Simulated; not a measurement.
Input, command and steps of a relaxation.

```yaml
crystal:
  lattice:
    - [3.254, 0.0, 0.0]
    - [0.0, 3.254, 0.0]
    - [0.0, 0.0, 3.254]
  atoms:
    - { symbol: Ti, position: [0.5, 0.5, 0.5] }
    - { symbol: Au, position: [0.0, 0.0, 0.0] }
basis:
  ecutwfc: 420
kpoints:
  mp_grid: { grid: [14, 14, 14] }
hamiltonian:
  xc: pbesol
scf:
  occupations: { method: gaussian, width: 0.1 }
output:
  forces: true
  stress: true
  eigenvalues: true
relax:
  adjacent_minimum: "off"
  f_tol: 0.005
  max_steps: 80
  cell: { stress_tol: 0.05 }
```

```bash
dft run input.yaml --threads 1 --pin off --max-ram 2560MiB --backend cpu --events-out ev --progress --plain --runs-dir out
```

Level of theory: DFT PBEsol, scalar-relativistic, plane waves, PAW.

Of 5 frames 5 are shown, positions in Å and forces in eV/Å; the SCF threshold varies from step to step. Steps run on the plane waves of an earlier cell, with a Pulay correction in the pressure. The basis is chosen afresh for the last frame, the zero of the energies, and at times for earlier ones too; energy and pressure step there, also at an unchanged geometry. The mark taken_back stands on steps that the optimiser undid.

```xyz
2
Lattice="3.2540 0.0000 0.0000 0.0000 3.2540 0.0000 0.0000 0.0000 3.2540" Properties=species:S:1:pos:R:3:forces:R:3 pbc="T T T" step=1 free_energy_over_end_meV_per_atom=9.07 pressure_GPa=-4.96
Ti    1.6270    1.6270    1.6270    0.0000    0.0000    0.0000
Au    0.0000    0.0000    0.0000    0.0000    0.0000    0.0000
2
Lattice="3.1579 0.0000 0.0000 0.0000 3.1579 0.0000 0.0000 0.0000 3.1579" Properties=species:S:1:pos:R:3:forces:R:3 pbc="T T T" step=2 free_energy_over_end_meV_per_atom=27.50 pressure_GPa=10.29 taken_back
Ti    1.5789    1.5789    1.5789    0.0000    0.0000    0.0000
Au    0.0000    0.0000    0.0000    0.0000    0.0000    0.0000
2
Lattice="3.2215 0.0000 0.0000 0.0000 3.2215 0.0000 0.0000 0.0000 3.2215" Properties=species:S:1:pos:R:3:forces:R:3 pbc="T T T" step=3 free_energy_over_end_meV_per_atom=-0.01 pressure_GPa=-0.54
Ti    1.6107    1.6107    1.6107    0.0000    0.0000    0.0000
Au    0.0000    0.0000    0.0000    0.0000    0.0000    0.0000
2
Lattice="3.2178 0.0000 0.0000 0.0000 3.2178 0.0000 0.0000 0.0000 3.2178" Properties=species:S:1:pos:R:3:forces:R:3 pbc="T T T" step=4 free_energy_over_end_meV_per_atom=-0.12 pressure_GPa=-0.01
Ti    1.6089    1.6089    1.6089    0.0000    0.0000    0.0000
Au    0.0000    0.0000    0.0000    0.0000    0.0000    0.0000
2
Lattice="3.2178 0.0000 0.0000 0.0000 3.2178 0.0000 0.0000 0.0000 3.2178" Properties=species:S:1:pos:R:3:forces:R:3 pbc="T T T" step=5 free_energy_over_end_meV_per_atom=0.00 pressure_GPa=0.00
Ti    1.6089    1.6089    1.6089    0.0000    0.0000    0.0000
Au    0.0000    0.0000    0.0000    0.0000    0.0000    0.0000
```

It took 23 s on 1 thread of Arm Neoverse V1, on a shared host, peak memory 0.38 GiB.

Spin–orbit coupling is left out, which can shift energies with elements as heavy as these. Spin polarisation was left out, and a magnetic state may lie lower.